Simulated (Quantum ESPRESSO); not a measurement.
Crystal: SrFeO3.

```xyz
5
Lattice="3.8288 0.0000 0.0000 0.0000 3.8288 0.0000 0.0000 0.0000 3.8288" Properties=species:S:1:pos:R:3 pbc="T T T"
Sr    0.0000    0.0000    0.0000
Fe    1.9144    1.9144    1.9144
O     1.9144    1.9144    0.0000
O     1.9144    0.0000    1.9144
O     0.0000    1.9144    1.9144
```

The cell is a database's computed one.

Base run:

| Property | Result |
| --- | --- |
| Program | Quantum ESPRESSO 7.5 |
| Functional | PBEsol |
| Potentials or basis | GBRV 1.5 PBEsol |
| Cutoff | 762 eV |
| Density cutoff | 6095 eV |
| k mesh | 5 × 5 × 5 |
| Occupations | fermi-dirac, width 0.05 eV |
| Spin | collinear spin, ferromagnetic start |
| Starting moments | [0.0, 3.0, 0.0, 0.0, 0.0] μB |

Its results: band gap on the k mesh none (metal or under the smearing width); pressure -6.5 GPa; net moment 3.15 μB per cell; site moments Sr +0.01; Fe +2.50; O +0.12 μB.

Task: The run is repeated on the same cell with these changes: hubbard terms from none to Fe d U = 6 eV. What comes out?

Result: Band gap on the k mesh none (metal or under the smearing width); pressure 4.5 GPa; net moment 4.06 μB per cell; site moments Sr +0.01; Fe +3.58; O +0.03 μB.

Caveats: a cell with one magnetic atom can't hold antiferromagnetic order, which such compounds often take; semilocal functionals often make such compounds metallic where correlation or magnetic order opens a gap, which also shifts bond lengths (some runs).

Not every run made on this cell is shown here.

Wall-clock times with 5 atoms in the input: PBEsol+U single point, 74 s; PBEsol single point, 80 s. They ran on 2 MPI ranks of AMD EPYC (Zen 3). Launch command: `OMP_NUM_THREADS=1 mpirun -n 2 pw.x -nk 2 -in pw.in > pw.out`. This isn't a like-for-like benchmark. The hosts were shared with other jobs, which can slow a run.
